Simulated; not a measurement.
Zone-centre phonons of Ni3Sn: input and output

Level of theory: DFT PBE, scalar-relativistic, plane waves, PAW.

Launched with:
```bash
dft run input.yaml --threads 2 --pin off --max-ram 7168MiB --backend cpu --events-out ev --progress --plain --runs-dir out
```

Input (bare energies are in eV):
```yaml
crystal:
  lattice:
    - [0.0, 2.9728493658, 2.9728493658]
    - [2.9728493658, 0.0, 2.9728493658]
    - [2.9728493658, 2.9728493658, 0.0]
  atoms:
    - { symbol: Ni, position: [0.5, 0.5, 0.5] }
    - { symbol: Ni, position: [0.25, 0.25, 0.25] }
    - { symbol: Ni, position: [0.75, 0.75, 0.75] }
    - { symbol: Sn, position: [0.0, 0.0, 0.0] }
basis:
  ecutwfc: 420
kpoints:
  mp_grid: { grid: [12, 12, 12] }
hamiltonian:
  xc: pbe
scf:
  occupations: { method: fermi_dirac, width: 0.15 }
output:
  eigenvalues: true
phonons:
  method: dfpt
  eigenvectors: true
```

Results section of the output:
```
--- Phonons (Γ-DFPT): 3 representative perturbations + reference, on 163 of 1728 k-points (Σ response iterations 10) ---
  k mesh reduced under 8 symmetry operations, with k and −k counted as one. Each operation leaves every solved displacement unchanged or reverses it
  ASR residual: 7.417e-4 → 0.000e0 eV/Å²; symmetrization residual: 7.155e-6 eV/Å²
  ASR residual per site (eV/Å²): 6.78e-4 7.42e-4 7.42e-4 5.61e-5
  Γ frequencies (cm⁻¹): 0.00 0.00 0.00 153.58 153.58 153.58 164.75 164.75 164.75 222.18 222.18 222.18
  non-analytic LO–TO correction: not included (Born effective charges unavailable; polar crystals: no LO–TO splitting at Γ)
```

The run took 110 s on 2 threads of Intel(R) Xeon(R) Processor @ 2.70GHz, with other jobs on the host, peak memory 1.4 GiB.

In a metal, frequencies and elastic constants depend on the k mesh and the smearing, soft modes and shear constants most. Spin polarisation was left out, and a magnetic state may lie lower.